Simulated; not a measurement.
# SrLiAlF6 (P-31c): the equilibrium volume

At what volume is SrLiAlF6 (P-31c) free of pressure?

Program: an electronic-structure code. Level of theory: DFT PBE, scalar-relativistic, plane waves, PAW. These are calculated values, not measurements.

3 further runs of the same task are left out: 3 set aside as unsound or not needed.

**1. The system as given**

Symmetry: P-31c, No. 163, trigonal system. The conventional cell has a = 5.040 Å, b = 5.040 Å, c = 10.247 Å, α = 90.00°, β = 90.00°, γ = 120.00°. Li (site symmetry 32) is surrounded by 6 F at 1.99 Å. Sr (site symmetry -3) has 6 F at 2.42 Å as nearest neighbours. Al (site symmetry 32) is surrounded by 6 F at 1.81 Å. F (site symmetry 1) is surrounded by 1 Al at 1.81 Å and 1 Li at 1.99 Å and 1 Sr at 2.42 Å.

Coordinates:

```xyz
18
Lattice="5.0404 0.0000 0.0000 -2.5202 4.3651 0.0000 0.0000 0.0000 10.2466" Properties=species:S:1:pos:R:3 pbc="T T T"
Li    0.0000    2.9101    2.5617
Li    2.5202    1.4550    7.6850
Sr    0.0000    0.0000    0.0000
Sr    0.0000    0.0000    5.1233
Al    2.5202    1.4550    2.5617
Al    0.0000    2.9101    7.6850
F     1.8755    0.1219    1.5263
F     1.4768    2.8018    6.6496
F    -0.6447    4.2431    6.6496
F    -0.8322    1.6852    6.6496
F     3.3523    2.6799    3.5970
F     3.9970    1.5633    1.5263
F     1.6880    2.6799    1.5263
F     3.1649    0.1219    3.5970
F    -1.4768    2.8018    8.7203
F     1.0434    1.5633    3.5970
F     0.6447    4.2431    8.7203
F     0.8322    1.6852    8.7203
```

**2. At the starting volume (PBE, 6×6×2 mesh)**

Contents of input.yaml:

```yaml
crystal:
  lattice:
    - [5.0403757914, 0.0, 0.0]
    - [-2.5201878957, 4.36509348, 0.0]
    - [0.0, 0.0, 10.24660224]
  atoms:
    - { symbol: Li, position: [0.33333333, 0.66666667, 0.25] }
    - { symbol: Li, position: [0.66666667, 0.33333333, 0.75] }
    - { symbol: Sr, position: [0.0, 0.0, 0.0] }
    - { symbol: Sr, position: [0.0, 0.0, 0.5] }
    - { symbol: Al, position: [0.66666667, 0.33333333, 0.25] }
    - { symbol: Al, position: [0.33333333, 0.66666667, 0.75] }
    - { symbol: F, position: [0.38606777, 0.02793611, 0.14895323] }
    - { symbol: F, position: [0.61393223, 0.64186834, 0.64895323] }
    - { symbol: F, position: [0.35813166, 0.97206389, 0.64895323] }
    - { symbol: F, position: [0.02793611, 0.38606777, 0.64895323] }
    - { symbol: F, position: [0.97206389, 0.61393223, 0.35104677] }
    - { symbol: F, position: [0.97206389, 0.35813166, 0.14895323] }
    - { symbol: F, position: [0.64186834, 0.61393223, 0.14895323] }
    - { symbol: F, position: [0.64186834, 0.02793611, 0.35104677] }
    - { symbol: F, position: [0.02793611, 0.64186834, 0.85104677] }
    - { symbol: F, position: [0.38606777, 0.35813166, 0.35104677] }
    - { symbol: F, position: [0.61393223, 0.97206389, 0.85104677] }
    - { symbol: F, position: [0.35813166, 0.38606777, 0.85104677] }
basis:
  ecutwfc: 420
kpoints:
  mp_grid: { grid: [6, 6, 2] }
hamiltonian:
  xc: pbe
scf:
  occupations: { method: gaussian, width: 0.1 }
output:
  forces: true
  stress: true
  eigenvalues: true
```

Started as:

```bash
dft run input.yaml --threads 8 --pin off --max-ram 14336MiB --backend cpu --events-out ev --progress --plain --runs-dir out
```

The runs that follow: Relaxing cell and atoms.

**Question.** What will these runs give? Wanted: volume; pressure; conventional cell; gap on the mesh.

The runs gave:

```
         quantity                                                                        value
           volume                                                               13.243 Å³/atom
         pressure                                                                     0.03 GPa
conventional cell  a = 5.156 Å, b = 5.156 Å, c = 10.354 Å, α = 90.00°, β = 90.00°, γ = 120.00°
  gap on the mesh                                                                      7.35 eV
```

Over the 2 runs shown the cell moved from 12.52 to 13.24 Å³/atom, a change of +5.7 %, where the pressure is zero within 0.03 GPa.

These are semilocal Kohn-Sham gaps, which aren't the measured quantity. Such gaps usually fall short of the measured ones.

Wall times with 18 atoms in the input: PBE single point, 2.3 s; PBE cell relaxation, 32 s. They ran on 8 threads of Arm Neoverse V1. The times give a sense of scale, and aren't a controlled comparison. The hosts were shared, and the program was a development build.
